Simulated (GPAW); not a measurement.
**MgO2: equation of state with SCAN**

Crystal: MgO2.

```
Mg O
1.0
     4.82861    0.00000    0.00000
     0.00000    4.82861    0.00000
     0.00000    0.00000    4.82861
Mg O
4 8
Direct
  0.00000 0.00000 0.00000
  0.50000 0.00000 0.50000
  0.00000 0.50000 0.50000
  0.50000 0.50000 0.00000
  0.58942 0.91058 0.08942
  0.91058 0.08942 0.58942
  0.41058 0.41058 0.41058
  0.08942 0.58942 0.91058
  0.41058 0.08942 0.91058
  0.08942 0.91058 0.41058
  0.58942 0.58942 0.58942
  0.91058 0.41058 0.08942
```

The cell is a database's computed one.

```
Program             : GPAW 26.7.0
Task                : equation of state
Functional          : SCAN
Potentials or basis : GPAW PAW data sets (gpaw-data 1.2.1)
Cutoff              : 800 eV
Basis               : pw
k mesh              : 4 × 4 × 4
Occupations         : fermi-dirac, width 0.05 eV
Spin                : no spin polarisation
Maxiter             : 150
Eos scales          : [0.94, 0.96, 0.98, 1.0, 1.02, 1.04, 1.06]
```

```
Equilibrium volume                        : 9.38 Å³/atom (rough: see the caveat)
Bulk modulus at fixed shape and positions : 145 GPa (rough)
```

Energy against volume, from the lowest point:
| volume (Å³/atom) | energy (meV/atom) |
| --- | --- |
| 8.819 | 18.19 |
| 9.007 | 7.81 |
| 9.194 | 1.88 |
| 9.382 | 0.00 |
| 9.569 | 1.67 |
| 9.757 | 6.66 |
| 9.945 | 13.02 |

Wall time 19 min on 1 thread of Intel(R) Xeon(R) Platinum 8488C (Sapphire Rapids) (shared host), peak memory 1 GiB.

Caveat: the k mesh is coarse; the fit is doubtful: noisy points or a state that changes with volume; the cell was scaled at fixed shape and fractional positions, which overstates the stiffness of a crystal with free parameters, most of all of layers and chains; the PAW data sets were made with another functional, which shifts forces and pressure a little.
